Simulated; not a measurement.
Debugging a short molecular-dynamics run of CaPb3, space group Pm-3m (unnamed code's Python interface).

Notebook, run cell by cell (the value of a cell's last expression is shown):

**Cell 1**
```python
import dft as az
from ase import Atoms
from ase.neighborlist import neighbor_list
import numpy as np
```

**Cell 2**
```python
OCCUPATIONS = 'gaussian'
SIGMA = 0.05
XC = 'pbesol'
K_DENSITY = 1.0
N_STEPS = 12
TEMPERATURE_K = 1200

xtal = (
    az.Lattice.from_parameters(4.891, 4.891, 4.891, alpha=90.0, beta=90.0, gamma=90.0)
    .atom('Ca', (0.0, 0.0, 0.0))
    .atom('Pb', (0.0, 0.5, 0.5))
    .atom('Pb', (0.5, 0.0, 0.5))
    .atom('Pb', (0.5, 0.5, 0.0))
)
```

**Cell 3**
```python
[site.symbol for site in xtal.resolved().sites]
```
Output:
```text
['Ca', 'Pb', 'Pb', 'Pb']
```

**Cell 4**
```python
# a small cell and a short run: a test of the set-up, no statistics
calculation = (
    xtal.supercell(2, 1, 1).calculation()
    .occupations(OCCUPATIONS, width=SIGMA)
    .pseudopotentials('paw')
    .basis(18 * az.Ha)
    .functional(XC)
    .kpoints(density=K_DENSITY)
    .md('npt_langevin', timestep=50.0, steps=N_STEPS, temperature=TEMPERATURE_K, friction=0.005, pressure=0, initial_velocities='maxwell_boltzmann', seed=295)
)
steps = []
```

**Cell 5**
```python
def collect(event):
    if event['event'] == 'md_step':
        steps.append(event['data'])
```

**Cell 6**
```python
result = calculation.session().plan().execute(on_event=collect)
rep = result.report
```
Output:
```text
DeckWarning: md: disabling space-group detection — thermal motion breaks the input geometry's symmetry, so no spatial operation reduces the k-mesh or symmetrises the density; time reversal is kept, so that k and −k are solved as one point where they differ and the mesh holds both, and exact exchange and, on two spinor components, a DFT+U term hold to it where the run has them: on two components no moment then forms, and a state that bears one, which a typed moment (crystal.atoms[].spin; refused beside efield: under a hybrid functional) reaches, can lie lower, under hf by electronvolts; crystal.symmetry.detect: false (a key that needs symmetry detection or time reversal refuses this as the deck is read) with time_reversal: false beside it drops time reversal too
Traceback (most recent call last):
  File "<cell 6>", line 1, in <module>
    result = calculation.session().plan().execute(on_event=collect)
dft.NonConvergedError: the trajectory broke down at step 8: the cell has come to a rate or to vectors that no solve can be made at, or its volume has changed by a factor of 2 in that one step. The stress is far from md.pressure or a slab's md.stress_2d (relax the cell to it first: relax.cell), or md.timestep is too long for the atoms. If the run saves its states (checkpoint.write), this one is not saved and a resume repeats this step from the last saved state, or from the start if there is none
```

Find the fault and give the corrected session.

The fault: timestep far too long. The change:

```diff
--- before
+++ after
@@
     .kpoints(density=K_DENSITY)
-    .md('npt_langevin', timestep=50.0, steps=N_STEPS, temperature=TEMPERATURE_K, friction=0.005, pressure=0, initial_velocities='maxwell_boltzmann', seed=295)
+    .md('npt_langevin', timestep=3.0 * az.fs, steps=N_STEPS, temperature=TEMPERATURE_K, friction=0.005, pressure=0, initial_velocities='maxwell_boltzmann', seed=295)
 )
```

Notebook, run cell by cell (the value of a cell's last expression is shown):

(earlier cells as before)

```python
# a small cell and a short run: a test of the set-up, no statistics
calculation = (
    xtal.supercell(2, 1, 1).calculation()
    .occupations(OCCUPATIONS, width=SIGMA)
    .pseudopotentials('paw')
    .basis(18 * az.Ha)
    .functional(XC)
    .kpoints(density=K_DENSITY)
    .md('npt_langevin', timestep=3.0 * az.fs, steps=N_STEPS, temperature=TEMPERATURE_K, friction=0.005, pressure=0, initial_velocities='maxwell_boltzmann', seed=295)
)
steps = []
```

```python
def collect(event):
    if event['event'] == 'md_step':
        steps.append(event['data'])
```

```python
result = calculation.session().plan().execute(on_event=collect)
rep = result.report
```

    DeckWarning: md: disabling space-group detection — thermal motion breaks the input geometry's symmetry, so no spatial operation reduces the k-mesh or symmetrises the density; time reversal is kept, so that k and −k are solved as one point where they differ [...]

```python
rep['kweights']
```

    [0.25, 0.25, 0.25, 0.25]

```python
rep['n_electrons']
```

    104.0

```python
for s in steps[::2]:
    print('%3d %7.1f fs  total %.4f eV  T %6.1f K' % (s['step'], s['time_fs'], s['lagrangian_ev'] + s['e_kin_ev'], s['temperature_k']))
```

      0     0.0 fs  total -74115.6447 eV  T 1050.0 K
      2     6.0 fs  total -74115.7003 eV  T  997.0 K
      4    12.0 fs  total -74115.5430 eV  T 1151.8 K
      6    18.0 fs  total -74115.3921 eV  T 1304.9 K
      8    24.0 fs  total -74115.4080 eV  T 1305.5 K
     10    30.0 fs  total -74115.4094 eV  T 1320.2 K
     12    36.0 fs  total -74115.5642 eV  T 1186.7 K

```python
temperature = np.array([s['temperature_k'] for s in steps])
print(f'mean temperature of the second half {temperature[len(steps) // 2 :].mean():.1f} K')
```

    mean temperature of the second half 1289.0 K

```python
symbols = [site.symbol for site in result.lattice.sites]
pairs = np.concatenate([neighbor_list('d', Atoms(symbols, positions=s['positions_ang'], cell=result.lattice.cell_ang, pbc=True), 4.5) for s in steps[len(steps) // 2 :]])
counts, edges = np.histogram(pairs, bins=np.arange(0.5, 4.51, 0.25))
for low, count in zip(edges, counts / (len(symbols) * len(steps[len(steps) // 2 :]))):
    print(f'{low:4.2f}-{low + 0.25:4.2f} A  {count:6.2f} neighbours an atom')
```

    0.50-0.75 A    0.00 neighbours an atom
    0.75-1.00 A    0.00 neighbours an atom
    1.00-1.25 A    0.00 neighbours an atom
    1.25-1.50 A    0.00 neighbours an atom
    1.50-1.75 A    0.00 neighbours an atom
    1.75-2.00 A    0.00 neighbours an atom
    2.00-2.25 A    0.00 neighbours an atom
    2.25-2.50 A    0.00 neighbours an atom
    2.50-2.75 A    0.00 neighbours an atom
    2.75-3.00 A    0.00 neighbours an atom
    3.00-3.25 A    0.25 neighbours an atom
    3.25-3.50 A    6.82 neighbours an atom
    3.50-3.75 A    4.82 neighbours an atom
    3.75-4.00 A    0.11 neighbours an atom
    4.00-4.25 A    0.00 neighbours an atom
    4.25-4.50 A    0.00 neighbours an atom

```python
print('last positions (A) and velocities (A/fs)')
for site, xyz, vel in zip(result.lattice.sites, steps[-1]['positions_ang'], steps[-1]['velocities_ang_fs']):
    print(f'{site.symbol:2s}', ' '.join(f'{v:8.4f}' for v in xyz), ' ', ' '.join(f'{v:9.5f}' for v in vel))
```

    last positions (A) and velocities (A/fs)
    Ca   0.1333   0.1220  -0.1134     0.00229   0.00224   0.00064
    Pb  -0.1105   2.4833   2.3403    -0.00400   0.00129  -0.00208
    Pb   2.4311   0.0667   2.5672    -0.00031   0.00171   0.00404
    Pb   2.4317   2.4372   0.0067     0.00036   0.00001  -0.00120
    Ca   5.0673   0.1657  -0.0394     0.00270   0.00352  -0.00157
    Pb   4.8637   2.4193   2.4443    -0.00195   0.00002   0.00087
    Pb   7.4194   0.1184   2.6252     0.00156   0.00375   0.00486
    Pb   7.4625   2.3754  -0.1122     0.00307  -0.00188  -0.00273

```python
track = np.array([s['positions_ang'] for s in steps])
names = np.array([site.symbol for site in result.lattice.sites])
for name in sorted(set(names)):
    msd = ((track[:, names == name] - track[0, names == name]) ** 2).sum(axis=2).mean(axis=1)
    print(f'mean square displacement of {name} (A^2):', np.round(msd[:: max(len(msd) // 6, 1)], 4))
```

    mean square displacement of Ca (A^2): [0.     0.0013 0.0058 0.0144 0.0262 0.0394 0.0528]
    mean square displacement of Pb (A^2): [0.     0.0005 0.002  0.0047 0.0089 0.0148 0.0221]

Reading the output:
- Absolute energies stand on the zero of these potentials, so only differences at equal settings mean something. A total without «per atom» is that of the whole cell that was run.
- Spin-orbit coupling, which matters for elements this heavy, is left out.
- The starting cell is as deposited in a crystallographic database; the results hold for this polymorph, which needn't be the stable one.
- Warnings are shown shortened and without file and line.
- A small cell, a coarse mesh and a very short run: it shows the set-up and gives no equilibrium averages.
- Run time: 53 s on 1 thread of Arm Neoverse V2 (shared host), peak memory 0.65 GiB.
